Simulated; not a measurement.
A first try at a comparison of functionals at one structure of CdS, space group P6_3mc, using the program's Python interface.

Contents of `cds.cif`:
```cif
data_CdS
_cell_length_a 4.150000
_cell_length_b 4.150000
_cell_length_c 6.737000
_cell_angle_alpha 90.00000
_cell_angle_beta 90.00000
_cell_angle_gamma 120.00000
_symmetry_space_group_name_H-M 'P 1'
_symmetry_Int_Tables_number 1
loop_
_symmetry_equiv_pos_as_xyz
'x, y, z'
loop_
_atom_site_label
_atom_site_type_symbol
_atom_site_fract_x
_atom_site_fract_y
_atom_site_fract_z
Cd1 Cd    0.333333    0.666667    0.000000
Cd2 Cd    0.666667    0.333333    0.500000
S3 S    0.333333    0.666667    0.375000
S4 S    0.666667    0.333333    0.875000
```

The script, `cds_xc.py`:
```python
"""One structure of CdS under several functionals."""

import dft
from ase.io import read

atoms = read("old_cds.cif")
xtal = dft.Crystal.from_ase(atoms)

calc = (
    xtal.calculation()
    .pseudopotentials("paw")
    .occupations("fixed")  # whole-number filling, right only where there is a gap
    .kpoints(6, 6, 4)
    .basis(650)  # plane waves up to this kinetic energy
    .band_table()
)

rows = []
for value in ["rpbe", "r2scan", "revpbe", "lda", "blyp"]:
    rep = calc.functional(value).run(threads=1, pin="off").report
    rows.append((value, rep["free_energy_ev"] / len(rep["lattice"]["sites"]), rep["n_iterations"], rep["gap_by_band_count_ev"], rep["n_kpoints"]))

print("  functional   F/atom (eV)    iterations  gap by band count (eV)      k-points")
for row in rows:
    print(f"{str(row[0]):>12s}  {row[1]:12.5f}  {row[2]:12d}  {row[3]:22.3f}  {row[4]:12d}")
```

`python cds_xc.py` gives:
```text
Traceback (most recent call last):
  File "cds_xc.py", line 6, in <module>
    atoms = read("old_cds.cif")
  ...
FileNotFoundError: [Errno 2] No such file or directory: 'old_cds.cif'
```
(Library frames cut from the traceback.)

Why does it end like this?

The fault: the structure file's name is wrong. Mended:

```diff
--- before
+++ after
@@ -5,3 +5,3 @@
 
-atoms = read("old_cds.cif")
+atoms = read("cds.cif")
 xtal = dft.Crystal.from_ase(atoms)
```

With that change:

```console
$ python cds_xc.py
DeckWarning: the atoms were moved onto the symmetric positions of the space group found under crystal.symmetry.tolerance 1.0e-5 (fractional; no operation is sought that the atoms, as they stand in a [...]
  functional   F/atom (eV)    iterations  gap by band count (eV)      k-points
        rpbe   -4584.77788             7                   1.383            21
      r2scan   -4587.80818             7                   1.657            21
      revpbe   -4583.09646             7                   1.335            21
         lda   -4494.31074             7                   0.910            21
        blyp   -4589.02124             7                   1.137            21
```
(Warnings from the package without file and line, shortened.)

Notes:
- Semilocal gaps usually lie well under measured ones.
- The structure is a deposited one; some such entries were measured under pressure or heat, so a shift against it needn't be the functional's error alone.
- Gaps and levels are Kohn-Sham values on a finite set of k-points, without spin-orbit coupling.
- Total energies of different functionals can't be compared; pressures, moments and gaps at this one structure can.
- The whole script took 43 s on 1 thread of Arm Neoverse V2, with other jobs on the host, peak memory 0.71 GiB.
